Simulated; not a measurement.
The system is LaSi3Rh.

```
La Rh Si
1.0
    -2.13487    2.13487    4.93463
     2.13487   -2.13487    4.93463
     2.13487    2.13487   -4.93463
La Rh Si
1 1 3
Cartesian
  0.0000 0.0000 9.8643
  0.0000 0.0000 6.4597
  0.0000 2.1349 2.5859
  2.1349 0.0000 2.5859
  0.0000 0.0000 4.0655
```

The cell is a database's computed one.

```yaml
Program: an electronic-structure code
Task: relaxation of cell and atoms
Functional: PBE
Dispersion: D4
Potentials_or_basis: built-in PAW
Cutoff: "420 eV (not typed: the program's choice for these potentials)"
k_mesh: 9 × 9 × 9
Occupations: fermi-dirac, width 0.05 eV
Spin: no spin polarisation
```

At the start: volume 17.99 Å³/atom.

Task: How do energy, volume and symmetry change on relaxing?

Result: It ends after 6 steps and the volume is 17.54 Å³/atom (-2.5 %); space group I4mm (No. 107, to 0.05 Å).

The path:
```csv
step,energy change (eV),largest force (eV/Å),volume (Å³)
1,0.0000,0.0721,89.96
2,-0.0210,0.0732,87.26
3,-0.0222,0.0222,87.74
4,-0.0223,0.0174,87.75
5,-0.0223,0.0045,87.72
6,-0.0218,0.0044,87.72
```

Final structure:
```yaml
crystal:
  lattice:
    - [-2.11623, 2.11623, 4.89696]
    - [2.11623, -2.11623, 4.89696]
    - [2.11623, 2.11623, -4.89696]
  atoms:
    - { symbol: La, position: [0.00054, 0.00054, 0.00000] }
    - { symbol: Rh, position: [0.65318, 0.65318, 0.00000] }
    - { symbol: Si, position: [0.76280, 0.26280, 0.50000] }
    - { symbol: Si, position: [0.26280, 0.76280, 0.50000] }
    - { symbol: Si, position: [0.41069, 0.41069, 0.00000] }
```

Caveat: the plane-wave basis is chosen anew once the cell has moved, so the energies of steps on either side of that aren't comparable; pairwise dispersion overbinds metals, which lowers pressure and volume.

Time and hardware: the PBE+D4 cell relaxation behind this (5 atoms in its input) took 61 s on 2 threads of Intel Xeon Platinum 8259CL (Skylake/Cascade Lake), with a peak memory of 0.55 GiB. The command was `dft run input.yaml --threads 2 --pin off --max-ram 5632MiB --backend cpu --events-out ev --progress --plain --runs-dir out`. The host was shared, so the time is rough. The program was a development build.
